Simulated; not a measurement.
## Which state of K₂CuF₄ comes out lowest in this cell?

We look at K₂CuF₄: an experimental structure (space group I4/mmm), with 7 atoms per cell. Source: COD entry 1527502, which need not be the ambient phase.

```yaml
crystal:
  lattice:
    - [-2.07350, 2.07350, 6.36500]
    - [2.07350, -2.07350, 6.36500]
    - [2.07350, 2.07350, -6.36500]
  atoms:
    - { symbol: F, position: [0.00000, 0.50000, 0.50000] }
    - { symbol: F, position: [0.50000, 0.00000, 0.50000] }
    - { symbol: K, position: [0.35690, 0.35690, 0.00000] }
    - { symbol: K, position: [0.64310, 0.64310, 0.00000] }
    - { symbol: Cu, position: [0.00000, 0.00000, 0.00000] }
    - { symbol: F, position: [0.15230, 0.15230, 0.00000] }
    - { symbol: F, position: [0.84770, 0.84770, 0.00000] }
```

Atoms are numbered from 1 in the order listed.

All numbers below come from DFT, PBEsol, PAW, plane waves, scalar-relativistic.

```
Plane-wave cutoff : 420 eV
k-point mesh      : 5×5×7 (Γ-centred)
Occupations       : Gaussian smearing, 0.1 eV
```

The total moment includes the space between the atomic spheres.

A semilocal functional without U tends to delocalise d and f electrons, and can give a metal where the real compound is an insulator. With one magnetic atom in the cell its copies can only be parallel; orders in a larger cell may lie lower.

The mesh is too coarse to rank close states of a metal with certainty: differences of some tens of meV/atom may change, at times in sign. The mesh has less symmetry than the lattice, which lowers the symmetry of the run.

Only collinear orders within this cell were tried; the true ground state may need a larger cell.

A plain SCF has the search for lower states switched off and ends at the first converged state. Ends within 0.2 meV/atom and 0.1 μB count as one state.

Which state comes out lowest among 10 converged runs with various starts and settings? Give the order, the site moments and the gap.

Spin-polarised, site moments Cu5 0.72 μB, total 1.00 μB per cell, no gap on the k-mesh.

How much higher is the free energy without spin polarisation?

17.3 meV/atom (0.12 eV per cell); the unpolarised solution has no gap on the mesh and a pressure of -1.7 GPa against -1.6 GPa.

Launched as:
```sh
dft run input.yaml --threads 2 --pin off --max-ram 5120MiB --backend cpu --events-out ev --progress --plain --runs-dir out
```

Machine: 2 threads of Arm Neoverse V2, on a shared host.

About how long does the run “usual moment, plain SCF [Cu5 1.00 μB]” take there, and how much memory does it need?

29 s, 0.62 GiB (17 iterations, 54 k-points after symmetry).
